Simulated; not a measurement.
## What sets the Al vacancy content of TiAl

The calculation used an electronic-structure code, DFT PBE, scalar-relativistic, plane waves, PAW.

Plane waves to 420 eV, a k mesh through Γ of 6×6×6 on the computed 15-atom cell and Gaussian smearing (0.10 eV); no spin polarisation.

The ordered crystal (P4/mmm, 16.23 Å³/atom, no gap on the mesh), relaxed at this level:

```cif
data_structure
_symmetry_space_group_name_H-M 'P 1'
_symmetry_Int_Tables_number 1
_cell_length_a 2.8221
_cell_length_b 2.8221
_cell_length_c 4.0768
_cell_angle_alpha 90.000
_cell_angle_beta 90.000
_cell_angle_gamma 90.000
_cell_volume 32.47
loop_
_atom_site_label
_atom_site_type_symbol
_atom_site_fract_x
_atom_site_fract_y
_atom_site_fract_z
_atom_site_occupancy
Ti1 Ti 0.00000 0.00000 0.00000 1
Al1 Al 0.50000 0.50000 0.50000 1
```

The crystal stands on its own mesh of 14×14×10. The changed cells were relaxed on coarser meshes and computed once more on meshes like the one named, which can leave forces up to 0.25 eV/Å.

The crystal forms from the elements' standard states with -0.405 eV/atom, or -0.81 eV per Al. From a supercell of 16 atoms neutral Al atoms were removed at random and the cells relaxed:

| Al removed | energy a vacancy, Al-rich (eV) | volume / perfect | gap on mesh (eV) |
| --- | --- | --- | --- |
| 1 | 2.62 | 0.980 | 0.00 |
| 2 | 2.52 | 0.952 | 0.00 |

**Question.** Over what range can the formation energy of the neutral Al vacancy move?

**Answer.** With k vacancies in the cell, E_v = [E(defect cell) − E(perfect cell)]/k + μ(Al). With μ counted from the standard state, the compound is stable against the two elements for -0.81 eV ≤ Δμ ≤ 0, so for the most dilute cell E_v runs from 2.62 eV (Al-rich) to 2.62 − 0.81 = 1.81 eV (Ti-rich). At 1000 K the site fraction 1/[1 + exp(E_v/k_BT)] spans 6e-14 to 8e-10. Other phases of the two elements can narrow the range. Vacancies of Ti, antisites and interstitials weren't computed and can be far cheaper. Even the most dilute cell lacks 12.5 % of its Al, far from an isolated defect.

With 2 vacancies the cost is 2.52 eV each against 2.62 eV: in these draws vacancies change each other's cost by 0.15 eV each at most.

A cell with an odd number of electrons, run without spin, has no gap by construction; a spin-polarised state may open one and lie lower.

Cost: 5 runs of about 18 core-minutes in all (earlier runs that led there not counted), on Arm Neoverse V2 (shared hosts).